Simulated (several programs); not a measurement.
# Many methods on one cell: MgZrF6 (Fm-3m)

An 8-atom cell of MgZrF6 (Fm-3m) from a materials database, relaxed with r2SCAN in the unnamed code, was computed with several methods. The symmetry is Fm-3m (No. 225, cubic); a = 7.979 Å in the conventional setting, 15.88 Å³ an atom. Mg is surrounded by 6 F at 1.98 Å; Zr is surrounded by 6 F at 2.01 Å; F is surrounded by 1 Mg at 1.98 Å and 1 Zr at 2.01 Å. No spin polarisation and no zero-point or thermal motion.

```
CELL_PARAMETERS angstrom
0.00000 3.98964 3.98964
3.98964 0.00000 3.98964
3.98964 3.98964 0.00000
ATOMIC_POSITIONS crystal
Mg 0.50000 0.50000 0.50000
Zr 0.00000 0.00000 0.00000
F 0.74786 0.25214 0.25214
F 0.25214 0.74786 0.74786
F 0.25214 0.74786 0.25214
F 0.74786 0.25214 0.74786
F 0.25214 0.25214 0.74786
F 0.74786 0.74786 0.25214
```

Gaps and times are for a single point on this cell; volume and bulk modulus come from each method's own relaxation or energy curve at fixed shape, which is too stiff where a cell has free coordinates or axes. Times are rough, from shared hosts (Arm Neoverse V1), and each method has its own mesh and cell size. A double dagger marks a value from a curve with shape and coordinates held. A star marks a curve whose lowest point is an end point. PM6 (MOPAC), PM7 (MOPAC), GFN1-xTB (tblite) treat a cluster of cells at its zone centre, which samples few k points: where these miss a band edge, the gap comes out too large for that reason alone. Gaps from k meshes are read at a limited set of points (mesh, symmetry points, PBE's band edges), so each method's own least gap may be somewhat smaller. xTB and the PM methods were fitted mostly to molecules, and can miss a solid's gap by electronvolts. Minimal bases can be far off for gaps. Times of the plane-wave rungs are withheld (a dash), since they come from other jobs, hosts and meshes; the meshes of hybrids and Hartree-Fock don't converge their gaps to the digits shown. GLLB-SC's gap includes the derivative discontinuity. d marks a direct gap, i an indirect one (no mark: not told apart), a dash a value that wasn't computed or didn't pass its checks.

| method | kind | gap (eV) | own volume (Å³/atom) | bulk modulus (GPa) | atoms computed | processor time |
| --- | --- | --- | --- | --- | --- | --- |
| PM7 (MOPAC) | semi-empirical | 11.02 | – | – | cluster | – |
| PM6 (MOPAC) | semi-empirical | 13.41 | – | – | cluster | – |
| light PBE (260 eV, its own mesh) | light plane-wave | 6.95 d | – | – | 8 | 1.3 s |
| GFN1-xTB (tblite) | tight binding | 3.31 | 14.22*‡ | – | cluster | – |
| PBE | semilocal | 6.92 d | 16.41 | 93‡ | 8 | – |
| r2SCAN | semilocal | 7.60 d | 15.88 | 103‡ | 8 | – |
| PBE/SZV (CP2K) | small basis | 5.94 d | 16.74‡ | 94‡ | 8 | – |
| GLLB-SC (GPAW) | model potential | 11.41 | – | – | 8 | – |
| PBE/DZVP (CP2K) | small basis | 6.79 d | 16.42‡ | 92‡ | 8 | – |
| PBE+SOC | semilocal | 6.88 d | – | – | 8 | – |
| HSE06 | hybrid | 9.15 d | – | – | 8 | – |
| PBE0 | hybrid | 9.95 d | – | – | 8 | – |

Against HSE06 (9.15 eV) the nearest gap at the points sampled is that of PBE0 (+0.80 eV) and the farthest that of GFN1-xTB (tblite) (-5.84 eV). HSE06 is only a yardstick of convenience: for gaps this wide it usually falls short of measured ones, so a larger value can be the better one.

Volumes against r2SCAN's: PBE +3.4 %.

Runs without a result: GFN2-xTB (tblite) (single point).

Only the rows marked +SOC include spin-orbit coupling.
